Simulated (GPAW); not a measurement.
Here is a GPAW 26.7.0 calculation.

File run.py:

```python
from ase.calculators.mixing import SumCalculator
from ase.filters import FrechetCellFilter
from ase.io import read, write
from ase.optimize import BFGS
from dftd3.ase import DFTD3
from gpaw import GPAW, PW

atoms = read('MoP.cif')

calc = GPAW(mode=PW(600),
            xc='PBE',
            kpts={'size': (7, 7, 6), 'gamma': True},
            occupations={'name': 'fermi-dirac', 'width': 0.05},
            nbands=20,
            convergence={'density': 1e-05, 'energy': 1e-05},
            maxiter=150,
            txt='gpaw.txt')
atoms.calc = SumCalculator([calc, DFTD3(method='pbe', damping='d3zero')])
opt = BFGS(FrechetCellFilter(atoms), trajectory='relax.traj', logfile='-')
done = opt.run(fmax=0.01, steps=100)
calc.write('gs.gpw')
write('result.traj', atoms)
print('Converged:', done)
print('Cell:', atoms.cell.cellpar().round(4))
print('Volume:', round(atoms.get_volume(), 4))
print(atoms.get_scaled_positions().round(5))
```

File MoP.cif:

```cif
data_MoP
_cell_length_a 3.22300000
_cell_length_b 3.22300000
_cell_length_c 3.19100000
_cell_angle_alpha 90.00000000
_cell_angle_beta 90.00000000
_cell_angle_gamma 120.00000000
_space_group_name_H-M_alt 'P-6m2'
_space_group_name_Hall 'P -6 2'
_space_group_IT_number 187
loop_
_space_group_symop_operation_xyz
'x,y,z'
'-x+y,-x,-z'
'-y,x-y,z'
'x,y,-z'
'-x+y,-x,z'
'-y,x-y,-z'
'-y,-x,-z'
'x,x-y,z'
'-x+y,y,-z'
'-y,-x,z'
'x,x-y,-z'
'-x+y,y,z'
loop_
_atom_site_label
_atom_site_type_symbol
_atom_site_symmetry_multiplicity
_atom_site_Wyckoff_symbol
_atom_site_fract_x
_atom_site_fract_y
_atom_site_fract_z
_atom_site_occupancy
Mo1 Mo 1 a 0.0000000000 0.0000000000 0.0000000000 1
P1 P 1 d 0.3333333333 0.6666666667 0.5000000000 1
```

Potentials or basis: GPAW PAW data sets (gpaw-data 1.2.1), pw.

Launch:

```bash
$ OMP_NUM_THREADS=1 python run.py
```

Question: Estimate the relaxed cell.

Answer: a = 3.222 Å, b = 3.222 Å, c = 3.170 Å, α = 90.00°, β = 90.00°, γ = 120.00°.

Question: What does it give for the relaxed volume?

Answer: 14.25 Å³/atom.

Question: Estimate the band gap on the k mesh.

Answer: None (metal or under the smearing width).

Question: Predict the dispersion energy per atom.

Answer: -0.393 eV.

Final structure:
```
Mo P
1.0
     3.22233    0.00000    0.00000
    -1.61116    2.79062    0.00000
     0.00000    0.00000    3.17023
Mo P
1 1
Cartesian
  0.0000 0.0000 0.0000
  0.0000 1.8604 1.5851
```

Caveat: the real-space grid changes only in steps as the cell moves; pairwise dispersion overbinds metals, which lowers pressure and volume.

Timing: a run of the PBE+D3 cell relaxation behind this (2 atoms in its input) took 30 s of wall time on one thread of Intel Xeon Platinum 8488C (Sapphire Rapids). The host was shared, so the time is rough.
